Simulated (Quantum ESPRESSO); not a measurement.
# SrCoO3 (Pm-3m) in Quantum ESPRESSO: convergence with density cutoff

Aim: find how far density cutoff must go before the results for SrCoO3 settle, at PBE. This setting moves, with any that are tied to it; all else stays.

Everything below comes from runs of Quantum ESPRESSO 7.5. Logs are shortened: lines on timing, memory, paths and dates and some standing lists are left out, and cuts for length are marked.

### 1 The structure

It takes space group Pm-3m (No. 221, cubic). The conventional cell has a = 3.829 Å, b = 3.829 Å, c = 3.829 Å, α = 90.00°, β = 90.00°, γ = 90.00°. Sr (site symmetry m-3m) is surrounded by 12 O at 2.71 Å. Around Co (site symmetry m-3m) lie 6 O at 1.91 Å. O (site symmetry 4/mmm) has 2 Co at 1.91 Å as nearest neighbours.

### 2 With density cutoff 180 Ry

pw.in reads:

```
&CONTROL
  calculation = 'scf'
  prefix = 'pwscf'
  outdir = './tmp'
  pseudo_dir = './pseudo'
  tprnfor = .true.
  tstress = .true.
  disk_io = 'nowf'
/
&SYSTEM
  ibrav = 0
  nat = 5
  ntyp = 3
  ecutwfc = 45
  ecutrho = 180
  nbnd = 34
  occupations = 'smearing'
  smearing = 'mv'
  degauss = 0.00734986
  nspin = 2
  starting_magnetization(1) = 0
  starting_magnetization(2) = 0.1176
  starting_magnetization(3) = 0
/
&ELECTRONS
  conv_thr = 1d-09
  electron_maxstep = 120
  mixing_beta = 0.3
/
ATOMIC_SPECIES
Sr    87.6200 sr_pbe_v1.uspp.F.UPF
Co    58.9332 co_pbe_v1.2.uspp.F.UPF
O     15.9990 o_pbe_v1.2.uspp.F.UPF
CELL_PARAMETERS angstrom
   3.8289000000    0.0000000000    0.0000000000
   0.0000000000    3.8289000000    0.0000000000
   0.0000000000    0.0000000000    3.8289000000
ATOMIC_POSITIONS crystal
Sr     0.0000000000    0.0000000000    0.0000000000
Co     0.5000000000    0.5000000000    0.5000000000
O      0.5000000000    0.0000000000    0.5000000000
O      0.0000000000    0.5000000000    0.5000000000
O      0.5000000000    0.5000000000    0.0000000000
K_POINTS automatic
7 7 7 0 0 0
```

Potentials or basis: GBRV 1.5 PBE.

Started as:

```console
$ OMP_NUM_THREADS=1 pw.x -in pw.in > pw.out
```

pw.out:

```text
This program is part of the open-source Quantum ESPRESSO suite
     for quantum simulation of materials; please cite
[... 9 lines left out ...]
     --------------------
     sticks:   dense  smooth     PW     G-vecs:    dense   smooth      PW
     Sum         749     749    221                15515    15515    2517

     Using Slab Decomposition

     bravais-lattice index     =            0
     lattice parameter (alat)  =       7.2356  a.u.
     unit-cell volume          =     378.8076 (a.u.)^3
     number of atoms/cell      =            5
     number of atomic types    =            3
     number of electrons       =        45.00
     number of Kohn-Sham states=           34
     kinetic-energy cutoff     =      45.0000  Ry
     charge density cutoff     =     180.0000  Ry
     scf convergence threshold =      1.0E-09
     mixing beta               =       0.3000
     number of iterations used =            8  plain     mixing
     Exchange-correlation= SLA  PW   PBE  PBE
                           (   1   4   3   4   0   0   0)

     celldm(1)=   7.235572  celldm(2)=   0.000000  celldm(3)=   0.000000
     celldm(4)=   0.000000  celldm(5)=   0.000000  celldm(6)=   0.000000

     crystal axes: (cart. coord. in units of alat)
               a(1) = (   1.000000   0.000000   0.000000 )
               a(2) = (   0.000000   1.000000   0.000000 )
               a(3) = (   0.000000   0.000000   1.000000 )

     reciprocal axes: (cart. coord. in units 2 pi/alat)
               b(1) = (  1.000000  0.000000  0.000000 )
               b(2) = (  0.000000  1.000000  0.000000 )
               b(3) = (  0.000000  0.000000  1.000000 )

     PseudoPot. # 1 for Sr read from file:
     sr_pbe_v1.uspp.F.UPF
     Pseudo is Ultrasoft + core correction, Zval = 10.0
     Generated by new atomic code, or converted to UPF format
     Using radial grid of  883 points,  6 beta functions with:
                l(1) =   0
                l(2) =   0
                l(3) =   1
                l(4) =   1
                l(5) =   2
                l(6) =   2
     Q(r) pseudized with  6 coefficients,  rinner =    1.400   1.400   1.400
                                                       1.400   1.400

     PseudoPot. # 2 for Co read from file:
     co_pbe_v1.2.uspp.F.UPF
     Pseudo is Ultrasoft + core correction, Zval = 17.0
     Generated by new atomic code, or converted to UPF format
     Using radial grid of  863 points,  6 beta functions with:
                l(1) =   0
                l(2) =   0
                l(3) =   1
                l(4) =   1
                l(5) =   2
                l(6) =   2
     Q(r) pseudized with  8 coefficients,  rinner =    1.200   1.200   1.200
                                                       1.200   1.200

[... 26 lines left out ...]
   Cartesian axes

     site n.     atom                  positions (alat units)
         1        Sr     tau(   1) = (   0.0000000   0.0000000   0.0000000  )
         2        Co     tau(   2) = (   0.5000000   0.5000000   0.5000000  )
         3        O      tau(   3) = (   0.5000000   0.0000000   0.5000000  )
         4        O      tau(   4) = (   0.0000000   0.5000000   0.5000000  )
         5        O      tau(   5) = (   0.5000000   0.5000000   0.0000000  )

     number of k points=    20  Marzari-Vanderbilt smearing, width (Ry)=  0.0073
                       cart. coord. in units 2pi/alat
        k(    1) = (   0.0000000   0.0000000   0.0000000), wk =   0.0029155
        k(    2) = (   0.0000000   0.0000000   0.1428571), wk =   0.0174927
        k(    3) = (   0.0000000   0.0000000   0.2857143), wk =   0.0174927
        k(    4) = (   0.0000000   0.0000000   0.4285714), wk =   0.0174927
        k(    5) = (   0.0000000   0.1428571   0.1428571), wk =   0.0349854
        k(    6) = (   0.0000000   0.1428571   0.2857143), wk =   0.0699708
[... 12 lines left out ...]
        k(   19) = (   0.2857143   0.4285714   0.4285714), wk =   0.0699708
        k(   20) = (   0.4285714   0.4285714   0.4285714), wk =   0.0233236

     Dense  grid:    15515 G-vectors     FFT dimensions: (  32,  32,  32)

     Check: negative core charge=   -0.000028
     Generating pointlists ...
     new r_m :   0.2917 (alat units)  2.1105 (a.u.) for type    1
     new r_m :   0.2063 (alat units)  1.4923 (a.u.) for type    2
     new r_m :   0.2063 (alat units)  1.4923 (a.u.) for type    3

     Initial potential from superposition of free atoms

     starting charge      43.9663, renormalised to      45.0000

     negative rho (up, down):  3.268E-02 3.269E-02
     Starting wfcs are   38 randomized atomic wfcs

     Self-consistent Calculation

     iteration #  1     ecut=    45.00 Ry     beta= 0.30
     Davidson diagonalization with overlap
     ethr =  1.00E-02,  avg # of iterations =  4.0

     negative rho (up, down):  3.240E-02 3.240E-02
[... 175 lines left out ...]
     iteration # 16     ecut=    45.00 Ry     beta= 0.30
     Davidson diagonalization with overlap
     ethr =  9.44E-12,  avg # of iterations =  2.0

     negative rho (up, down):  3.318E-02 3.307E-02

     Magnetic moment per site  (integrated on atomic sphere of radius R)
     atom   1 (R=0.292)  charge=  7.5336  magn=  0.0092
     atom   2 (R=0.206)  charge= 13.9957  magn=  2.0159
     atom   3 (R=0.206)  charge=  5.2436  magn=  0.2010
     atom   4 (R=0.206)  charge=  5.2436  magn=  0.2010
     atom   5 (R=0.206)  charge=  5.2436  magn=  0.2010

     End of self-consistent calculation

 ------ SPIN UP ------------

          k = 0.0000 0.0000 0.0000 (  1935 PWs)   bands (ev):

   -87.3242 -50.5047 -50.5047 -50.5047 -22.1111  -8.0127  -6.4495  -6.4495
    -4.1228  -4.1228  -4.1228   6.1195   6.1195   6.1195   7.0052   7.0052
     7.0052   8.1210   8.1210   8.8000   8.8000   8.8000   9.5473   9.5473
     9.5473  15.9767  15.9767  16.9838  18.6407  18.6407  18.6407  20.9749
    27.4197  27.4197
[... 147 lines left out ...]
   -87.3244 -50.5050 -50.5050 -50.5050 -22.0310  -6.8282  -6.6744  -6.6744
    -4.3872  -4.3872  -4.2883   3.7175   4.3896   4.3896   5.3407   5.4207
     5.4207   9.3687   9.4184   9.4184   9.8143   9.8143   9.9058  12.8116
    12.8116  17.8018  17.8597  17.8597  20.3678  20.3678  21.6328  24.8209
    25.2612  25.2612

 ------ SPIN DOWN ----------

          k = 0.0000 0.0000 0.0000 (  1935 PWs)   bands (ev):

   -84.4721 -47.7697 -47.7697 -47.7697 -22.1003  -7.6814  -6.0518  -6.0518
    -4.1096  -4.1096  -4.1096   6.3586   6.3586   6.3586   9.2484   9.2484
     9.2484   9.2518   9.2518   9.2518   9.9096   9.9096   9.9096  10.5129
    10.5129  16.0567  16.0567  17.1738  18.7335  18.7335  18.7335  21.5811
    27.6789  27.6789
[... 147 lines left out ...]
   -84.4722 -47.7702 -47.7701 -47.7701 -22.0215  -6.4856  -6.3177  -6.3177
    -4.3623  -4.3623  -4.2538   3.9390   5.5446   5.5446   6.3187   6.4271
     6.4271  10.2969  10.2969  10.3961  11.1628  11.1886  11.1886  14.3119
    14.3119  17.8687  17.9324  17.9324  20.4052  20.4052  21.6911  25.0844
    25.5026  25.5026

     the Fermi energy is    10.6583 ev

!    total energy              =    -465.72135728 Ry
     estimated scf accuracy    <          2.1E-10 Ry
     smearing contrib. (-TS)   =      -0.00046413 Ry
     internal energy E=F+TS    =    -465.72089315 Ry

     The total energy is F=E-TS. E is the sum of the following terms:
     one-electron contribution =    -262.15776562 Ry
     hartree contribution      =     156.32460825 Ry
     xc contribution           =     -72.82847535 Ry
     ewald contribution        =    -287.05926042 Ry

     total magnetization       =     2.83 Bohr mag/cell
     absolute magnetization    =     2.86 Bohr mag/cell

     convergence has been achieved in  16 iterations

     negative rho (up, down):  3.318E-02 3.307E-02

     Forces acting on atoms (cartesian axes, Ry/au):

     atom    1 type  1   force =     0.00000000    0.00000000    0.00000000
     atom    2 type  2   force =     0.00000000    0.00000000    0.00000000
     atom    3 type  3   force =     0.00000000    0.00000000    0.00000000
     atom    4 type  3   force =     0.00000000    0.00000000    0.00000000
     atom    5 type  3   force =     0.00000000    0.00000000    0.00000000

     Total force =     0.000000     Total SCF correction =     0.000000

     Computing stress (Cartesian axis) and pressure

     negative rho (up, down):  3.318E-02 3.307E-02
          total   stress  (Ry/bohr**3)                   (kbar)     P=       11.20
   0.00007614   0.00000000   0.00000000           11.20        0.00        0.00
   0.00000000   0.00007614   0.00000000            0.00       11.20        0.00
   0.00000000   0.00000000   0.00007614            0.00        0.00       11.20

=------------------------------------------------------------------------------=
   JOB DONE.
=------------------------------------------------------------------------------=
```

Run time: 41 s. Hardware: 1 thread of Intel Xeon at 2.60GHz (Ice Lake), shared host; peak memory 0.16 GiB.

What came out:

- Free energy: -6336.4619 eV
- Pressure: 1.1 GPa
- Band gap on the k mesh: none (metal or under the smearing width)
- Net moment: 2.83 μB per cell
- Absolute moment: 2.86 μB per cell
- Site moments: Sr +0.01; Co +2.02; O +0.20 μB
- Valence electrons inside the program's atomic spheres: Sr 7.53; Co 14.00; O 5.24

### 3 With density cutoff 225 Ry

Edit pw.in of step 2 so:

```diff
@@ -14,3 +14,3 @@
   ecutwfc = 45
-  ecutrho = 180
+  ecutrho = 225
   nbnd = 34
```

Potentials or basis: GBRV 1.5 PBE.

Started as:

```console
$ OMP_NUM_THREADS=1 pw.x -in pw.in > pw.out
```

Run time: 44 s. Hardware: 1 thread of Intel Xeon at 2.60GHz (Ice Lake), shared host; peak memory 0.18 GiB.

What came out:

```yaml
Free_energy: -6336.4612 eV
Pressure: 1.1 GPa
Band_gap_on_the_k_mesh: none (metal or under the smearing width)
Net_moment: 2.83 μB per cell
Absolute_moment: 2.86 μB per cell
Site_moments: Sr +0.01; Co +2.02; O +0.20 μB
Valence_electrons_inside_the_program's_atomic_spheres: Sr 7.53; Co 14.00; O 5.24
```

### 4 With density cutoff 270 Ry

Edit pw.in of step 3 so:

```diff
@@ -14,3 +14,3 @@
   ecutwfc = 45
-  ecutrho = 225
+  ecutrho = 270
   nbnd = 34
```

Started as:

```console
$ OMP_NUM_THREADS=1 pw.x -in pw.in > pw.out
```

Run time: 48 s. Hardware: 1 thread of Intel Xeon at 2.60GHz (Ice Lake), shared host; peak memory 0.18 GiB.

What came out:

```
Free energy                                           : -6336.4621 eV
Pressure                                              : 1.1 GPa
Band gap on the k mesh                                : none (metal or under the smearing width)
Net moment                                            : 2.83 μB per cell
Absolute moment                                       : 2.86 μB per cell
Site moments                                          : Sr +0.01; Co +2.02; O +0.20 μB
Valence electrons inside the program's atomic spheres : Sr 7.53; Co 14.00; O 5.24
```

### 5 With density cutoff 315 Ry

Edit pw.in of step 4 so:

```diff
@@ -14,3 +14,3 @@
   ecutwfc = 45
-  ecutrho = 270
+  ecutrho = 315
   nbnd = 34
```

Started as:

```console
$ OMP_NUM_THREADS=1 pw.x -in pw.in > pw.out
```

Wall time 53 s (1 thread of Intel Xeon at 2.60GHz (Ice Lake), shared host); peak memory 0.21 GiB.

Results:

* Free energy: -6336.4622 eV
* Pressure: 1.1 GPa
* Band gap on the k mesh: none (metal or under the smearing width)
* Net moment: 2.83 μB per cell
* Absolute moment: 2.86 μB per cell
* Site moments: Sr +0.01; Co +2.02; O +0.20 μB
* Valence electrons inside the program's atomic spheres: Sr 7.53; Co 14.00; O 5.24

### 6 With density cutoff 360 Ry

Edit pw.in of step 5 so:

```diff
@@ -14,3 +14,3 @@
   ecutwfc = 45
-  ecutrho = 315
+  ecutrho = 360
   nbnd = 34
```

Potentials or basis: GBRV 1.5 PBE.

Started as:

```console
$ OMP_NUM_THREADS=1 pw.x -in pw.in > pw.out
```

Wall time 55 s (1 thread of Intel Xeon at 2.60GHz (Ice Lake), shared host); peak memory 0.24 GiB.

It converged, with:

```
Free energy                                           : -6336.4620 eV
Pressure                                              : 1.1 GPa
Band gap on the k mesh                                : none (metal or under the smearing width)
Net moment                                            : 2.83 μB per cell
Absolute moment                                       : 2.86 μB per cell
Site moments                                          : Sr +0.01; Co +2.02; O +0.20 μB
Valence electrons inside the program's atomic spheres : Sr 7.53; Co 14.00; O 5.24
```

### 7 With density cutoff 450 Ry

Edit pw.in of step 6 so:

```diff
@@ -14,3 +14,3 @@
   ecutwfc = 45
-  ecutrho = 360
+  ecutrho = 450
   nbnd = 34
```

Started as:

```console
$ OMP_NUM_THREADS=1 pw.x -in pw.in > pw.out
```

Wall time 65 s (1 thread of Intel Xeon at 2.60GHz (Ice Lake), shared host); peak memory 0.29 GiB.

The run converged. Its results:

```
Free energy                                           : -6336.4623 eV
Pressure                                              : 1.1 GPa
Band gap on the k mesh                                : none (metal or under the smearing width)
Net moment                                            : 2.83 μB per cell
Absolute moment                                       : 2.86 μB per cell
Site moments                                          : Sr +0.01; Co +2.02; O +0.20 μB
Valence electrons inside the program's atomic spheres : Sr 7.53; Co 14.00; O 5.24
```

### 8 With density cutoff 540 Ry

Edit pw.in of step 7 so:

```diff
@@ -14,3 +14,3 @@
   ecutwfc = 45
-  ecutrho = 450
+  ecutrho = 540
   nbnd = 34
```

Started as:

```console
$ OMP_NUM_THREADS=1 pw.x -in pw.in > pw.out
```

Wall time 74 s (1 thread of Intel Xeon at 2.60GHz (Ice Lake), shared host); peak memory 0.37 GiB.

The run converged. Its results:

```yaml
Free_energy: -6336.4619 eV
Pressure: 1.1 GPa
Band_gap_on_the_k_mesh: none (metal or under the smearing width)
Net_moment: 2.83 μB per cell
Absolute_moment: 2.86 μB per cell
Site_moments: Sr +0.01; Co +2.02; O +0.20 μB
Valence_electrons_inside_the_program's_atomic_spheres: Sr 7.53; Co 14.00; O 5.24
```

### 9 With density cutoff 720 Ry

Edit pw.in of step 8 so:

```diff
@@ -14,3 +14,3 @@
   ecutwfc = 45
-  ecutrho = 540
+  ecutrho = 720
   nbnd = 34
```

Potentials or basis: GBRV 1.5 PBE.

Started as:

```console
$ OMP_NUM_THREADS=1 pw.x -in pw.in > pw.out
```

It took 93 s on 1 thread of Intel Xeon at 2.60GHz (Ice Lake), shared host; peak memory 0.53 GiB.

It converged, with:

* Free energy: -6336.4634 eV
* Pressure: 1.2 GPa
* Band gap on the k mesh: none (metal or under the smearing width)
* Net moment: 2.83 μB per cell
* Absolute moment: 2.86 μB per cell
* Site moments: Sr +0.01; Co +2.02; O +0.20 μB
* Valence electrons inside the program's atomic spheres: Sr 7.53; Co 14.00; O 5.24

### 10 Result

| density cutoff | energy less the tightest run, at zero smearing (meV/atom) | pressure (GPa) | SCF cycles | CPU time (s) | peak memory (GiB) |
| --- | --- | --- | --- | --- | --- |
| 180 Ry | 0.30 | 1.12 | 16 | 41 | 0.16 |
| 225 Ry | 0.44 | 1.11 | 16 | 44 | 0.18 |
| 270 Ry | 0.26 | 1.11 | 16 | 48 | 0.18 |
| 315 Ry | 0.24 | 1.13 | 16 | 53 | 0.21 |
| 360 Ry | 0.28 | 1.12 | 16 | 55 | 0.24 |
| 450 Ry | 0.22 | 1.13 | 16 | 65 | 0.29 |
| 540 Ry | 0.29 | 1.11 | 16 | 74 | 0.37 |
| 720 Ry | 0.00 | 1.17 | 16 | 93 | 0.53 |

Against the tightest run, the energy stays within 1 meV/atom from 180 Ry on; the pressure stays within 0.1 GPa from 180 Ry on. The tightest run that finished is the yardstick and may itself not be fully converged.

Caveats: a cell with one magnetic atom can't hold antiferromagnetic order, which such compounds often take; semilocal functionals often make such compounds metallic where correlation or magnetic order opens a gap, which also shifts bond lengths.
